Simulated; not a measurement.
Runs of the program on HfS2. Symmetry: P-3m1, No. 164, trigonal system. Conventional cell: a = 3.640 Å, b = 3.640 Å, c = 6.056 Å, α = 90.00°, β = 90.00°, γ = 120.00°. Hf (site symmetry -3m) has 6 S at 2.54 Å as nearest neighbours. S (site symmetry 3m) is surrounded by 3 Hf at 2.54 Å. The cell is a database's computed one.

| task | level | potentials or basis | spin | U | cell | k mesh | cutoff (eV) | smearing | start of the occupations | double counting | hubbard projectors | scf convergence dr2 threshold | basis error allowed | other keys | mesh quality | gap on the mesh (eV) | pressure (GPa) | largest force (eV/Å) |
| --- | --- | --- | --- | --- | --- | --- | --- | --- | --- | --- | --- | --- | --- | --- | --- | --- | --- | --- |
| single point | PBE | all-electron LAPW, scalar-relativistic | off | - | as given | 4 × 4 × 2 | 234 | fermi-dirac 0.02 eV | - | - | - | - | 0.002 eV/atom | - | coarse | 1.18 | 2.3 | 0.19 |
| single point | PBE | all-electron LAPW, scalar-relativistic | off | - | as given | 6 × 6 × 4 | 234 | fermi-dirac 0.04 eV | - | - | - | - | 0.002 eV/atom | - | not flagged | 1.21 | 2.0 | 0.21 |
| relaxation of cell and atoms | PBEsol+D3(BJ)+U | all-electron LAPW, scalar-relativistic | off | Hf d U = 6.2 eV | relaxed from: cell stretched | 8 × 8 × 5 | - | cold 0.1 eV | auto | fll | atomic | 1e-08 | 0.001 eV/atom | scf.convergence.dr2_threshold = 1e-08 | not flagged | 1.32 | 0.0 | - |
| projected density of states | PBEsol | all-electron LAPW, point nuclei | collinear, ferromagnetic start | - | volume scaled by 1.15 | 8 × 8 × 5 | 228 | fermi-dirac 0.1 eV | - | - | - | - | 0.001 eV/atom | - | not flagged | 1.22 | (b) | (a) |

**Question.** Estimate the missing entries.

**Answer.** (a) 1.41; (b) -11.0.

Caveats: some runs use coarse meshes; spin-orbit coupling is left out, which moves the levels of the heavy elements; this functional lacks dispersion, which binds the layers, so the pressure and a relaxed spacing across them are unreliable (some runs); U is the effective U less J, on atomic orbitals that reach past the spheres (some runs); an odd mesh through Γ misses points on the zone boundary, where band edges often lie (some runs); the starting moments weren't kept (some runs).

A k mesh can miss the band edges, and the runs leave out spin-orbit coupling on Hf.

The runs don't all hold the same shells in valence.

Time and hardware: 4 timed runs behind this (inputs of 3 atoms) needed 2.2 to 78 s of wall time each, on 2 threads of AMD EPYC 9R45 (Zen 5) or Intel Xeon Platinum 8375C (Ice Lake). Among them: PBE single point (2 runs), 2.2 to 2.9 s each; PBEsol+D3(BJ)+U cell relaxation, 78 s. Launch command: `dft run input.yaml --threads 2 --pin off --max-ram 5120MiB --backend cpu --events-out ev --progress --plain --runs-dir out`. This isn't a like-for-like benchmark. The hosts were shared, and the program was a development build.
